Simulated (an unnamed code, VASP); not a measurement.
## TiS2 in VASP and in the unnamed code

```
Ti S
1.0
     3.41200    0.00000    0.00000
    -1.70600    2.95488    0.00000
     0.00000    0.00000    5.69500
Ti S
1 2
Direct
  0.00000 0.00000 0.00000
  0.66667 0.33333 0.75000
  0.33333 0.66667 0.25000
```

Alike in both runs: task single point; functional revPBE; k mesh 9 × 9 × 5; occupations tetrahedron; no spin polarisation.

```csv
,VASP,unnamed code
version,VASP 6.6.1,unnamed code
potentials or method,"VASP PAW PBE potentials, release 64 (Ti_sv, S)",unnamed-code PAW
plane-wave cutoff (eV),520,420
valence electrons in the cell,24,24
```

The unnamed code gave:

- gap on the k mesh at the Fermi level (eV): none
- pressure (GPa): 2.5
- largest component of the traceless stress (GPa): 0.47
- rms of the force components (eV/Å): 0.052

Question: Which values does VASP return?

Answer: gap on the k mesh at the Fermi level (eV): none; pressure (GPa): 2.4; largest component of the traceless stress (GPa): 0.53; rms of the force components (eV/Å): 0.051.

Atom by atom the forces differ by 0.002 eV/Å (rms over components). A gap of «none» marks a metal or a gap that the smearing closes.

Caveats: the PAW data sets were made with another functional, which shifts forces and pressure a little (VASP); tetrahedron occupations give inexact forces and stress in metals (VASP); the PAW data sets come from PBE, with cores solved anew for the run's functional, which leaves a small shift of forces and pressure (unnamed code); with tetrahedron occupations forces and stress needn't match the slope of the energy (unnamed code).

Time and hardware:

- unnamed code: 1.8 s of wall time on 2 threads of an Intel Xeon Platinum 8488C (Sapphire Rapids), started by `dft run input.yaml --threads 2 --pin off --max-ram 5120MiB --backend cpu --events-out ev --progress --plain --runs-dir out`.

Each time is that of a single run on a host shared with other jobs, which can slow it. A time includes anything else that the run computed. The unnamed code was a development build. These times show the scale of the cost.
